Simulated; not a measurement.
## LiZn6S6: course of a relaxation

Computed with DFT PBE, scalar-relativistic, plane waves, PAW. Settings: 420 eV cutoff, 2×2×2 k-mesh, Gaussian smearing of 0.02 eV, no spin polarisation.

What was changed: Li interstitial, charge +1, atoms relaxed.

In a supercell of 13 atoms the defect feels its periodic images.

Spin polarisation was left out.

Command:

```bash
dft run input.yaml --threads 4 --pin off --max-ram 10240MiB --backend cpu --events-out ev --progress --plain --runs-dir out
```

Input:

```yaml
crystal:
  lattice:
    - [0.0, 0.0, -6.3046430618]
    - [-1.0e-10, -6.6581192431, 0.0]
    - [-5.7661004059, 3.3290596216, 0.0]
  atoms:
    - { symbol: Zn, position: [0.9997333264, 0.3333333333, 0.3333333333] }
    - { symbol: Zn, position: [0.9997333264, 0.0, 0.6666666667] }
    - { symbol: Zn, position: [0.9997333264, 0.6666666667, 0.0] }
    - { symbol: Zn, position: [0.4997333264, 0.3333333333, 0.0] }
    - { symbol: Zn, position: [0.4997333264, 0.0, 0.3333333333] }
    - { symbol: Zn, position: [0.4997333264, 0.6666666667, 0.6666666667] }
    - { symbol: S, position: [0.6252666736, 0.3333333333, 0.3333333333] }
    - { symbol: S, position: [0.6252666736, 0.0, 0.6666666667] }
    - { symbol: S, position: [0.6252666736, 0.6666666667, 0.0] }
    - { symbol: S, position: [0.1252666736, 0.3333333333, 0.0] }
    - { symbol: S, position: [0.1252666736, 0.0, 0.3333333333] }
    - { symbol: S, position: [0.1252666736, 0.6666666667, 0.6666666667] }
    - { symbol: Li, position: [0.570741895, -0.0052990308, -0.0041366868] }
total_charge: 1
basis:
  ecutwfc: 420
  xc_grid: 2
kpoints:
  mp_grid: { grid: [2, 2, 2], shift: [0.0, 0.0, 0.0] }
hamiltonian:
  xc: pbe
scf:
  occupations: { method: gaussian, width: 0.02 }
output:
  forces: true
  stress: false
  eigenvalues: true
  write_density: true
  write_potential: true
  elf: true
  volumetric_format: npy
relax:
  adjacent_minimum: "off"
  f_tol: 0.02
  max_steps: 60
```

F is the free energy.

Steps:

| step | F − F(1) (eV) | largest force component (eV/Å) |
| --- | --- | --- |
| 1 | 0.0000 | 1.241 |
| 2 | -0.2748 | 0.776 |
| 3 | -0.4404 | 0.137 |
| 4 | -0.4752 | 0.299 |
| 5 | -0.5730 | 0.478 |
| 6 | -0.7018 | 0.558 |
| 7 | -0.8122 | 0.459 |
| 8 | -0.9331 | 0.327 |
| 9 | -1.0065 | 0.154 |
| 10 | -1.0279 | 0.015 |
| 11 | -1.0279 | 0.015 |

Relaxed structure:

```cif
data_structure
_symmetry_space_group_name_H-M 'P 1'
_symmetry_Int_Tables_number 1
_cell_length_a 6.3046
_cell_length_b 6.6581
_cell_length_c 6.6581
_cell_angle_alpha 120.000
_cell_angle_beta 90.000
_cell_angle_gamma 90.000
_cell_volume 242.04
loop_
_atom_site_label
_atom_site_type_symbol
_atom_site_fract_x
_atom_site_fract_y
_atom_site_fract_z
_atom_site_occupancy
Zn1 Zn 0.98782 0.35524 0.35533 1
Zn2 Zn 0.98782 0.99959 0.64402 1
Zn3 Zn 0.98782 0.64393 0.99968 1
Zn4 Zn 0.47601 0.33551 0.99968 1
Zn5 Zn 0.47601 0.99960 0.33560 1
Zn6 Zn 0.47601 0.66366 0.66375 1
S1 S 0.60906 0.33133 0.33142 1
S2 S 0.60906 0.99960 0.66794 1
S3 S 0.60906 0.66785 0.99968 1
S4 S 0.10518 0.32022 0.99968 1
S5 S 0.10518 0.99959 0.32031 1
S6 S 0.10518 0.67896 0.67905 1
Li1 Li 0.78652 0.99964 0.99972 1
```

The structure is trigonal, space group P31m (No. 157). Conventional cell: a = 6.658 Å, b = 6.658 Å, c = 6.305 Å, α = 90.00°, β = 90.00°, γ = 120.00°. Zn (site symmetry m) has 4 S at 2.28 to 2.39 Å as nearest neighbours. Around Zn (site symmetry m) lie 4 S at 2.34 to 2.38 Å. S (site symmetry m) is surrounded by 4 Zn at 2.37 to 2.39 Å and 1 Li at 2.48 Å. S (site symmetry m) has 4 Zn at 2.28 to 2.38 Å as nearest neighbours. Li (site symmetry 3m) has 3 S at 2.48 Å and 3 Zn at 2.69 Å as nearest neighbours.

The run converged. It took 52 s on 4 threads of Intel(R) Xeon(R) Processor @ 2.50GHz (Skylake/Cascade Lake), on a shared host, peak memory 0.8 GiB.